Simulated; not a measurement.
Crystal: InBi.

```xyz
4
Lattice="4.9589 0.0000 0.0000 0.0000 4.9589 0.0000 0.0000 0.0000 4.8396" Properties=species:S:1:pos:R:3 pbc="T T T"
Bi    2.4794    0.0000    2.9434
Bi    0.0000    2.4794    1.8962
In    2.4794    2.4794    0.0000
In    0.0000    0.0000    0.0000
```

```yaml
Program: an electronic-structure code
Task: relaxation of cell and atoms
Functional: RPBE
Potentials_or_basis: built-in PAW
Cutoff: "420 eV (not typed: the program's choice for these potentials)"
k_mesh: 6 × 6 × 6
Occupations: fermi-dirac, width 0.05 eV
Spin: no spin polarisation
```

At the start: volume 29.75 Å³/atom.

Question: How do energy, volume and symmetry change on relaxing?

Answer: It ends after 7 steps and the volume is 32.49 Å³/atom (+9.2 %); space group P4/nmm (No. 129, to 0.05 Å).

Step by step:
```csv
step,energy change (eV),largest force (eV/Å),volume (Å³)
1,0.0000,0.1876,119.01
2,-0.0888,0.1327,130.76
3,-0.0973,0.0523,129.16
4,-0.0995,0.0350,129.53
5,-0.1004,0.0034,129.81
6,-0.1004,0.0004,129.96
7,-0.1027,0.0003,129.96
```

Final structure:
```cif
data_structure
_symmetry_space_group_name_H-M 'P 1'
_symmetry_Int_Tables_number 1
_cell_length_a 5.0437
_cell_length_b 5.0437
_cell_length_c 5.1087
_cell_angle_alpha 90.000
_cell_angle_beta 90.000
_cell_angle_gamma 90.000
_cell_volume 129.96
loop_
_atom_site_label
_atom_site_type_symbol
_atom_site_fract_x
_atom_site_fract_y
_atom_site_fract_z
_atom_site_occupancy
Bi1 Bi 0.50000 0.00000 0.61884 1
Bi2 Bi 0.00000 0.50000 0.38116 1
In1 In 0.50000 0.50000 0.00000 1
In2 In 0.00000 0.00000 0.00000 1
```

Caveat: the plane-wave basis is chosen anew once the cell has moved, so the energies of steps on either side of that aren't comparable; the PAW data sets come from PBE, with cores solved anew for the run's functional, which leaves a small shift of forces and pressure.

Run time: the RPBE cell relaxation behind this (4 atoms in its input) took 9.4 s on 2 threads of AMD EPYC 9R45 (Zen 5), with a peak memory of 0.54 GiB. Launch command: `dft run input.yaml --threads 2 --pin off --max-ram 5632MiB --backend cpu --events-out ev --progress --plain --runs-dir out`. The host was shared, so the time is rough. The program was a development build.
